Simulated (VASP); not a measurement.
# Li2Se: relaxation of cell and atoms with PBEsol+D3

Li2Se:

```
Se Li
1.0
     0.00000    3.00250    3.00250
     3.00250    0.00000    3.00250
     3.00250    3.00250    0.00000
Se Li
1 2
Direct
  0.00000 0.00000 0.00000
  0.75000 0.75000 0.75000
  0.25000 0.25000 0.25000
```

```yaml
Program: VASP 6.6.1
Task: relaxation of cell and atoms
Functional: PBEsol
Dispersion: D3
Potentials_or_basis: VASP PAW PBE potentials, release 64 (Se, Li_sv)
Cutoff: 600 eV
k_mesh: 8 × 8 × 8
Occupations: fermi-dirac, width 0.05 eV
Spin: no spin polarisation
Further_INCAR_settings: ALGO = Fast; EDIFF = 1e-07; IBRION = 2; EDIFFG = -0.005; NSW = 40; ISIF = 3
```

* Relaxed volume: 16.68 Å³/atom
* Relaxed cell: a = 4.136 Å, b = 4.136 Å, c = 4.136 Å, α = 60.00°, β = 60.00°, γ = 60.00°
* Space group after relaxing (to 0.05 Å): Fm-3m (No. 225)
* Energy gained by relaxing: 11.9 meV/atom
* Ionic steps: 4
* Pressure after relaxing: 0.0 GPa
* Band gap on the k mesh: 2.76 eV, indirect (least direct gap 3.58 eV)
* Dispersion energy per atom: -0.162 eV

The path:
| step | energy change (eV) | largest force (eV/Å) | pressure (GPa) | volume (Å³) |
| --- | --- | --- | --- | --- |
| 1 | 0.0000 | 0.0000 | -2.62 | 54.14 |
| 2 | -0.0282 | 0.0000 | -1.29 | 51.86 |
| 3 | -0.0357 | 0.0000 | -0.10 | 50.18 |
| 4 | -0.0357 | 0.0000 | 0.00 | 50.05 |

Final structure:
```yaml
crystal:
  lattice:
    - [0.00000, 2.92494, 2.92494]
    - [2.92494, 0.00000, 2.92494]
    - [2.92494, 2.92494, 0.00000]
  atoms:
    - { symbol: Se, position: [0.00000, 0.00000, 0.00000] }
    - { symbol: Li, position: [0.75000, 0.75000, 0.75000] }
    - { symbol: Li, position: [0.25000, 0.25000, 0.25000] }
```

Levels at points of the mesh, in eV from the valence-band top:
| k point | band 3 | band 4 | band 5 | band 6 | band 7 | band 8 | band 9 | band 10 |
| --- | --- | --- | --- | --- | --- | --- | --- | --- |
| (0.00, 0.00, 0.00) | -11.63 | 0.00 | 0.00 | 0.00 | 3.58 | 5.59 | 5.59 | 5.59 |
| (0.50, 0.00, 0.00) | -11.20 | -3.22 | -0.59 | -0.59 | 5.35 | 5.92 | 5.92 | 8.11 |
| (0.50, 0.50, 0.00) | -11.07 | -2.48 | -1.62 | -1.62 | 2.76 | 6.34 | 10.74 | 10.74 |

Run time: 44 s on 1 thread of Intel(R) Xeon(R) 6975P-C (Granite Rapids), on a shared host, peak memory 0.23 GiB.

Caveat: the cutoff is under 1.25 times the usual one of these potentials, so pressure, stress and relaxed cells hold a basis-set (Pulay) error; the PAW data sets were made with another functional, which shifts forces and pressure a little. A k mesh can miss the band edges.
